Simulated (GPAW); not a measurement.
# MnAu (Pm-3m) in GPAW: notebook

Runs on MnAu. Level: BLYP. Tasks: optical spectrum, energy-loss spectrum.

Everything below comes from runs of GPAW 26.7.0. Logs are shortened: lines on timing, memory, paths and dates and some standing lists are left out, and cuts for length are marked. The log counts tension as positive stress, the text compression.

## 1. Starting point

It takes space group Pm-3m (No. 221, cubic). The conventional cell has a = 3.208 Å, b = 3.208 Å, c = 3.208 Å, α = 90.00°, β = 90.00°, γ = 90.00°. Around Au (site symmetry m-3m) lie 8 Mn at 2.78 Å. Mn (site symmetry m-3m) is surrounded by 8 Au at 2.78 Å.

The cell comes from a database or a generator and needn't be the stable form of this composition.

## 2. Optical spectrum, BLYP, collinear spin, ferromagnetic start

File run.py:

```python
from ase.dft.bandgap import bandgap
from ase.io import read, write
from gpaw import GPAW, PW, setup_paths
from gpaw.response.df import DielectricFunction

setup_paths.insert(0, '.')

atoms = read('MnAu.cif')
atoms.set_initial_magnetic_moments([0.0, 4.0])

calc = GPAW(mode=PW(450),
            xc='BLYP',
            kpts={'size': (7, 7, 7), 'gamma': True},
            occupations={'name': 'fermi-dirac', 'width': 0.05},
            nbands=26,
            convergence={'density': 1e-06},
            maxiter=100,
            txt='gpaw.txt')
atoms.calc = calc
energy = atoms.get_potential_energy()
calc.write('gs.gpw')
write('result.traj', atoms)
print(f'Energy: {energy:.6f} eV')
print('Moments:', calc.get_magnetic_moments().round(3))
print('Fermi level:', round(calc.get_fermi_level(), 4), 'eV')
print(f'Gap: {bandgap(calc)[0]:.4f} eV, direct: {bandgap(calc, direct=True)[0]:.4f} eV')

dense = calc.fixed_density(kpts={'size': (19, 19, 19), 'gamma': True},
                           nbands=29, convergence={'bands': 23},
                           update_fermi_level=True, txt='dense.txt')
dense.write('dense.gpw', mode='all')

df = DielectricFunction('dense.gpw', frequencies={'type': 'nonlinear', 'domega0': 0.05, 'omega2': 5},
                        eta=0.1, ecut=40, nbands=23, rate='eta', txt='df.txt')
for direction in ['x']:
    df.get_dielectric_function(xc='RPA', direction=direction, filename=f'df_{direction}.csv')
```

File MnAu.cif:

```cif
data_MnAu
_cell_length_a 3.20775807
_cell_length_b 3.20775807
_cell_length_c 3.20775807
_cell_angle_alpha 90.00000000
_cell_angle_beta 90.00000000
_cell_angle_gamma 90.00000000
_space_group_name_H-M_alt 'P1'
_space_group_name_Hall 'P 1'
_space_group_IT_number 1
loop_
_space_group_symop_operation_xyz
'x,y,z'
loop_
_atom_site_label
_atom_site_type_symbol
_atom_site_symmetry_multiplicity
_atom_site_Wyckoff_symbol
_atom_site_fract_x
_atom_site_fract_y
_atom_site_fract_z
_atom_site_occupancy
Au1 Au 1 a 0.0000000000 0.0000000000 0.0000000000 1
Mn1 Mn 1 a 0.5000000000 0.5000000000 0.5000000000 1
```

Potentials or basis: PAW data sets generated in the run's folder for this functional, pw.

On the command line:

```sh
$ gpaw-setup -f BLYP Au Mn
$ OMP_NUM_THREADS=1 python run.py
```

gpaw.txt:

```text
__  _  _
 | _ |_)|_||  |
 |__||  | ||/\| - 26.7.0

Input parameters:
  mode=PW(ecut=450.00000000000006),
  convergence={'density': 1e-06},
  kpts=MonkhorstPack(size=(7, 7, 7), gamma=True),
  maxiter=100,
  nbands=26,
  occupations=Occupations(name='fermi-dirac', width=0.05),
  xc=XC(name='BLYP')

Diagonalizing LCAO Hamiltonian
Converting LCAO to pw mode
   .-------.
  /|       |
 * |       |
 | |  Mn   |
 | .-------.
 |/       /
 Au------*

Atoms  # Å, Bohr magnetons
|   | symbol |        x |        y |        z |    initial magnetic moments |
|---|--------|----------|----------|----------|-----------------------------|
| 0 |     Au | 0.000000 | 0.000000 | 0.000000 | ( 0.0000,  0.0000,  0.0000) |
| 1 |     Mn | 1.603879 | 1.603879 | 1.603879 | ( 0.0000,  0.0000,  4.0000) |

Unit cell  # Å
| periodic |        x |        y |        z |  lengths |    angles |
|----------|----------|----------|----------|----------|-----------|
|      yes | 3.207758 | 0.000000 | 0.000000 | 3.207758 | 90.000000 |
|      yes | 0.000000 | 3.207758 | 0.000000 | 3.207758 | 90.000000 |
|      yes | 0.000000 | 0.000000 | 3.207758 | 3.207758 | 90.000000 |

Number of symmetries: 48
Symmetry operations  # r_c * U_cc + t_c -> r_c
|    | kind |            matrix            |
|----|------|------------------------------|
|  0 |  E   |  1, 0, 0,  0, 1, 0,  0, 0, 1 |
|  1 |  σ   |  1, 0, 0,  0, 1, 0,  0, 0,-1 |
|  2 |  σ   |  1, 0, 0,  0, 0, 1,  0, 1, 0 |
|  3 |  C4  |  1, 0, 0,  0, 0, 1,  0,-1, 0 |
|  4 |  C4  |  1, 0, 0,  0, 0,-1,  0, 1, 0 |
|  5 |  σ   |  1, 0, 0,  0, 0,-1,  0,-1, 0 |
|  6 |  σ   |  1, 0, 0,  0,-1, 0,  0, 0, 1 |
|  7 |  C2  |  1, 0, 0,  0,-1, 0,  0, 0,-1 |
|  8 |  σ   |  0, 1, 0,  1, 0, 0,  0, 0, 1 |
|  9 |  C2  |  0, 1, 0,  1, 0, 0,  0, 0,-1 |
| 10 |  C3  |  0, 1, 0,  0, 0, 1,  1, 0, 0 |
| 11 |  S6  |  0, 1, 0,  0, 0, 1, -1, 0, 0 |
| 12 |  S6  |  0, 1, 0,  0, 0,-1,  1, 0, 0 |
| 13 |  C3  |  0, 1, 0,  0, 0,-1, -1, 0, 0 |
| 14 |  C4  |  0, 1, 0, -1, 0, 0,  0, 0, 1 |
| 15 |  S4  |  0, 1, 0, -1, 0, 0,  0, 0,-1 |
| 16 |  C3  |  0, 0, 1,  1, 0, 0,  0, 1, 0 |
| 17 |  S6  |  0, 0, 1,  1, 0, 0,  0,-1, 0 |
| 18 |  σ   |  0, 0, 1,  0, 1, 0,  1, 0, 0 |
| 19 |  C4  |  0, 0, 1,  0, 1, 0, -1, 0, 0 |
| 20 |  C2  |  0, 0, 1,  0,-1, 0,  1, 0, 0 |
| 21 |  S4  |  0, 0, 1,  0,-1, 0, -1, 0, 0 |
| 22 |  S6  |  0, 0, 1, -1, 0, 0,  0, 1, 0 |
| 23 |  C3  |  0, 0, 1, -1, 0, 0,  0,-1, 0 |
| 24 |  S6  |  0, 0,-1,  1, 0, 0,  0, 1, 0 |
| 25 |  C3  |  0, 0,-1,  1, 0, 0,  0,-1, 0 |
| 26 |  C4  |  0, 0,-1,  0, 1, 0,  1, 0, 0 |
| 27 |  σ   |  0, 0,-1,  0, 1, 0, -1, 0, 0 |
| 28 |  S4  |  0, 0,-1,  0,-1, 0,  1, 0, 0 |
| 29 |  C2  |  0, 0,-1,  0,-1, 0, -1, 0, 0 |
| 30 |  C3  |  0, 0,-1, -1, 0, 0,  0, 1, 0 |
| 31 |  S6  |  0, 0,-1, -1, 0, 0,  0,-1, 0 |
| 32 |  C4  |  0,-1, 0,  1, 0, 0,  0, 0, 1 |
| 33 |  S4  |  0,-1, 0,  1, 0, 0,  0, 0,-1 |
| 34 |  S6  |  0,-1, 0,  0, 0, 1,  1, 0, 0 |
| 35 |  C3  |  0,-1, 0,  0, 0, 1, -1, 0, 0 |
| 36 |  C3  |  0,-1, 0,  0, 0,-1,  1, 0, 0 |
| 37 |  S6  |  0,-1, 0,  0, 0,-1, -1, 0, 0 |
| 38 |  σ   |  0,-1, 0, -1, 0, 0,  0, 0, 1 |
| 39 |  C2  |  0,-1, 0, -1, 0, 0,  0, 0,-1 |
| 40 |  σ   | -1, 0, 0,  0, 1, 0,  0, 0, 1 |
| 41 |  C2  | -1, 0, 0,  0, 1, 0,  0, 0,-1 |
| 42 |  C2  | -1, 0, 0,  0, 0, 1,  0, 1, 0 |
| 43 |  S4  | -1, 0, 0,  0, 0, 1,  0,-1, 0 |
| 44 |  S4  | -1, 0, 0,  0, 0,-1,  0, 1, 0 |
| 45 |  C2  | -1, 0, 0,  0, 0,-1,  0,-1, 0 |
| 46 |  C2  | -1, 0, 0,  0,-1, 0,  0, 0, 1 |
| 47 |  i   | -1, 0, 0,  0,-1, 0,  0, 0,-1 |

BZ-sampling:
  Number of BZ points: 343
  Number of IBZ points: 20

  Monkhorst-Pack size: [7, 7, 7]
  Monkhorst-Pack shift: [0, 0, 0]

K-points  # in reciprocal-cell coordinates
|     |                                coordinates |     weight |
|-----|--------------------------------------------|------------|
|   0 | (  0.00000000,   0.00000000,   0.00000000) | 0.00291545 |
|   1 | (  0.14285714,   0.00000000,   0.00000000) | 0.01749271 |
|   2 | (  0.14285714,   0.14285714,   0.00000000) | 0.03498542 |
|   3 | (  0.14285714,   0.14285714,   0.14285714) | 0.02332362 |
|   4 | (  0.28571429,   0.00000000,   0.00000000) | 0.01749271 |
|   5 | (  0.28571429,   0.14285714,   0.00000000) | 0.06997085 |
|   6 | (  0.28571429,   0.14285714,   0.14285714) | 0.06997085 |
|   7 | (  0.28571429,   0.28571429,   0.00000000) | 0.03498542 |
|   8 | (  0.28571429,   0.28571429,   0.14285714) | 0.06997085 |
|   9 | (  0.28571429,   0.28571429,   0.28571429) | 0.02332362 |
| ... |                                            |            |
|  19 | (  0.42857143,   0.42857143,   0.42857143) | 0.02332362 |

Plane wave coefficients: 739
Cutoff: 450.00000000000006 eV

Spin-components: 2 (collinear spins)
Bands:           26
Projectors:      12
Spin-degeneracy: 1
Datatype:        complex128

Density:
  Valence electrons: 26.0
  Components: 2
  Grid points: [16 16 16]
  Charge: 0.0  # |e|

Potential:
  Grid points: [16 16 16]

species:
  Au:
    name:    Gold
    Z:       79.0
    valence: 11
    core:    68
    charge:  0.0  # [|e|]
    compensation charges:
      type: gauss
      rc: 0.42  # [Å]
      lmax: 2
    cutoffs:
      filter: 2.33  # [Å]
      core: 2.81  # [Å]
    projectors
    | kind |    occ | energy [eV] | rcut [Å] |
    |------|--------|-------------|----------|
    |   6s |  1.000 |      -5.742 |    1.323 |
    |   6p |  0.000 |      -0.830 |    1.323 |
    |   5d | 10.000 |      -6.779 |    1.323 |
    |    s |        |      21.470 |    1.323 |
    |    p |        |      26.381 |    1.323 |
    |    d |        |      20.433 |    1.323 |

    Using partial waves for Au as LCAO basis

  Mn:
    name:    Manganese
    Z:       25.0
    valence: 15
    core:    10
    charge:  0.0  # [|e|]
    compensation charges:
      type: gauss
      rc: 0.38  # [Å]
      lmax: 2
    cutoffs:
      filter: 2.14  # [Å]
      core: 0.86  # [Å]
    projectors
    | kind |    occ | energy [eV] | rcut [Å] |
    |------|--------|-------------|----------|
    |   3s |  2.000 |     -85.567 |    1.275 |
    |   4s |  2.000 |      -5.022 |    1.275 |
    |   3p |  6.000 |     -54.386 |    1.281 |
    |   4p |  0.000 |      -1.299 |    1.281 |
    |   3d |  5.000 |      -6.663 |    1.138 |
    |    d |        |      20.548 |    1.138 |

    Using partial waves for Mn as LCAO basis

Reference energy: -548148.244248  # eV

eigensolver:
  PPCG
  Converge bands: occupied
  niter=2

density mixing:
  MSR1-Mixer
  Pratt-step length: 0.05
  Maximum mixing coefficient: 0.75
  Old densities: 10
  SVD Regularization: 0.005
  Good broyden scale: 1.0
  Trust region scale: 1.0
  Backstep threshold: 4.0
  History deletion threshold: 6.0
  Fourier metric: weight=20.0, sigma=0.015

occupation numbers:
  Fermi-Dirac:
    width: 0.0500  # eV

poisson solver:
  ecut: 3600.0000000000005  # eV

xc functional:
  name: BLYP with 2 nearest neighbor stencil

convergence criteria:
- Maximum integral of absolute [dens]ity change: 1e-06 electrons / valence electron
- Maximum [total energy] change in last 3 cyles: 0.0005 eV / valence electron
- Maximum integral of absolute [eigenst]ate change: 4e-08 eV^2 / valence electron
maximum number of iterations: 100

SCF iterations
|iter     | |      energy | eigst |  dens |  magmom |
|---------|-|-------------|-------|-------|---------|
|iter:   1| |  -12.498012 | -0.13 |       |  +4.0040|
|iter:   2| |  -11.475523 | -2.42 | -0.88 |  +3.9813|
|iter:   3| |  -10.880198 | -2.45 | -1.09 |  +3.9488|
|iter:   4| |  -10.788056 | -2.69 | -1.38 |  +3.9573|
|iter:   5| |  -10.792777 | -3.48 | -1.65 |  +3.9875|
|iter:   6| |  -10.803015 | -3.21 | -1.86 |  +4.0507|
|iter:   7| |  -10.803745c| -4.79 | -2.54 |  +4.0708|
|iter:   8| |  -10.803983c| -5.41 | -2.90 |  +4.0924|
|iter:   9| |  -10.803958c| -6.31 | -3.16 |  +4.0986|
|iter:  10| |  -10.803947c| -7.18 | -3.59 |  +4.1007|
|iter:  11| |  -10.803944c| -8.31c| -4.46 |  +4.1006|
|iter:  12| |  -10.803944c| -7.79c| -4.69 |  +4.1004|
|iter:  13| |  -10.803944c| -8.80c| -5.39 |  +4.1004|
|iter:  14| |  -10.803944c| -9.36c| -6.11c|  +4.1004|

Converged in 14 steps
Energy contributions relative to reference atoms: (reference = -548148.244248)

Energy contributions:
  Kinetic:           7.363176
  Coulomb:          -6.463412
  Zero:              0.266428
  External:          0.000000
  Xc:              -11.962831
  Entropy:          -0.014610
  Spinorbit:         0.000000
  ----------------------------
  Free energy:     -10.811249
  Extrapolated:    -10.803944

dipole moment: (-11.167069, -11.167069, -11.167069)  # |e|*Ang

Total magnetic moment: (0.000000, 0.000000, 4.100364)

Local magnetic moments
|        x |        y |        z |
|----------|----------|----------|
| 0.000000 | 0.000000 | 0.106576 |  # Au   0
| 0.000000 | 0.000000 | 3.772844 |  # Mn   1

Fermi level: 9.345
Eigenvalues  # (at kpt = [0.000, 0.000, 0.000])
| band index |      eig [eV] | occ [0-1] |      eig [eV] | occ [0-1] |
|------------|---------------|-----------|---------------|-----------|
|          0 |       -71.823 |     1.000 |       -67.677 |     1.000 |
|        ... |               |           |               |           |
|          5 |         3.048 |     1.000 |         3.351 |     1.000 |
|          6 |         3.048 |     1.000 |         3.351 |     1.000 |
|          7 |         4.923 |     1.000 |         5.277 |     1.000 |
|          8 |         4.923 |     1.000 |         5.277 |     1.000 |
|          9 |         4.923 |     1.000 |         5.277 |     1.000 |
|         10 |         6.967 |     1.000 |        10.076 |     0.000 |
|         11 |         6.967 |     1.000 |        10.076 |     0.000 |
|         12 |         7.881 |     1.000 |        11.023 |     0.000 |
|         13 |         7.881 |     1.000 |        11.023 |     0.000 |
|         14 |         7.881 |     1.000 |        11.023 |     0.000 |
|         15 |        15.702 |     0.000 |        16.071 |     0.000 |
|         16 |        15.702 |     0.000 |        16.071 |     0.000 |
|         17 |        15.702 |     0.000 |        16.071 |     0.000 |
|         18 |        20.769 |     0.000 |        21.846 |     0.000 |
|         19 |        23.056 |     0.000 |        24.120 |     0.000 |
|        ... |               |           |               |           |
|         25 |        33.272 |     0.000 |        34.253 |     0.000 |

No gap
No difference between direct/indirect transitions
# Writing to gs.gpw (mode='')
```

Wall time 2.9 min (1 thread of Arm Neoverse V1, shared host); peak memory 0.51 GiB.

These settings aren't checked as converged: the numbers below hold their error.

What came out:

* Free energy: -10.8112 eV
* Band gap on the k mesh: none (metal or under the smearing width)
* Net moment: 4.10 μB per cell
* Site moments: Au +0.11; Mn +3.77 μB

Caveat: the intraband term hangs on this k mesh; the long-wavelength limit can be off by several per cent where d states take part; independent-particle spectra lack excitons.

(Continued in part 2 of 2.)
